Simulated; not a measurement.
Crystal: TePtSe.

```
Pt Se Te
1.0
     3.90767    0.00000    0.00000
    -1.95383    3.38414    0.00000
     0.00000    0.00000    5.34242
Pt Se Te
1 1 1
Direct
  0.33333 0.66667 0.99249
  0.66667 0.33333 0.75490
  0.00000 0.00000 0.25261
```

The cell comes from a database or a generator and needn't be the stable form of this composition.

Base run:

- Program: an electronic-structure code
- Functional: PBEsol
- Potentials or basis: built-in PAW
- Cutoff: 420 eV (not typed: the program's choice for these potentials)
- k mesh: 6 × 6 × 4
- Occupations: gaussian, width 0.05 eV
- Spin: collinear spin, ferromagnetic start
- Starting moments: [0.5, 0.0, 0.0] μB
- Hubbard terms: Pt d U = 6 eV

Its results: band gap on the k mesh none (metal or under the smearing width); pressure -2.1 GPa; net moment 0.00 μB per cell; largest force 0.139 eV/Å.

Problem. The run is repeated on the same cell with these changes: functional from PBEsol to LDA; hubbard terms from Pt d U = 6 eV to Pt d U = 5 eV. What comes out?

Solution. Band gap on the k mesh none (metal or under the smearing width); pressure -4.3 GPa; net moment 0.00 μB per cell; largest force 0.072 eV/Å.

Several settings changed at once, so the effect can't be laid on one alone.

Caveats: the magnetic or orbital state may not be the lowest; the PAW data sets come from PBE, with cores solved anew for the run's functional, which leaves a small shift of forces and pressure; the starting moments weren't kept.

Wall times with 3 atoms in the input: LDA+U single point, 11 s; PBEsol+U single point, 12 s. They ran on 2 threads of Intel Xeon Platinum 8259CL (Skylake/Cascade Lake). Launch command: `dft run input.yaml --threads 2 --pin off --max-ram 5632MiB --backend cpu --events-out ev --progress --plain --runs-dir out`. Each time covers all that its run computed. The hosts were shared with other jobs. The program was a development build.
